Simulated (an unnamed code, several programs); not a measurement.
YSF (P4/nmm) from a database structure, relaxed with r2SCAN in the unnamed code (plane waves, PAW): space group P4/nmm (No. 129), tetragonal; conventional cell a = 3.777 Å, c = 6.820 Å, 16.22 Å³ an atom. Y is surrounded by 4 F at 2.44 Å and 5 S at 2.81–2.86 Å; S is surrounded by 5 Y at 2.81–2.86 Å; F is surrounded by 4 Y at 2.44 Å. The cell was then scaled with its shape and fractional coordinates held, which makes it stiffer than a relaxed compression. No spin polarisation and no zero-point or thermal motion.

| V (Å³/atom) | E (meV/atom) |
| --- | --- |
| 15.243 | 23.42 |
| 15.729 | 5.56 |
| 16.216 | 0.00 |
| 17.189 | 18.88 |

Question: Pass a cubic E = c₀ + c₁u + c₂u² + c₃u³, with u = V − 16.094 Å³, through these points.

Answer: c₀ = 0.33, c₁ = -5.501, c₂ = 23.266, c₃ = -2.5308 (meV and Å³).

Question: Where is the minimum, and what bulk modulus follows?

Answer: dE/du = 0 at u = +0.121, so V₀ = 16.21 Å³. B = V₀ d²E/dV² = 16.21 × (2c₂ + 6c₃u) = 16.21 × 44.702 = 725 meV/Å³, and 1 meV/Å³ is 0.16022 GPa: 116 GPa. A third-order Birch-Murnaghan fit to all five points gives 16.22 Å³ and 115 GPa.

Question: Predict the energy and the pressure at the withheld volume, 16.702 Å³.

Answer: With u = +0.608: E ≈ 5.02 meV and P = −dE/dV ≈ -3.20 GPa. The run gives 4.95 meV and, from its stress, -3.19 GPa.

Timing: 5 of the runs behind this (r2SCAN single point; inputs of 6 atoms) needed 5.8 to 6.4 s of wall time each (median 6.2 s), on 2 threads of Arm Neoverse V2. Launch command: `dft run input.yaml --threads 2 --pin off --max-ram 3686MiB --backend cpu --events-out ev --progress --plain --runs-dir out`. The hosts were shared with other jobs. The unnamed code was a development build.
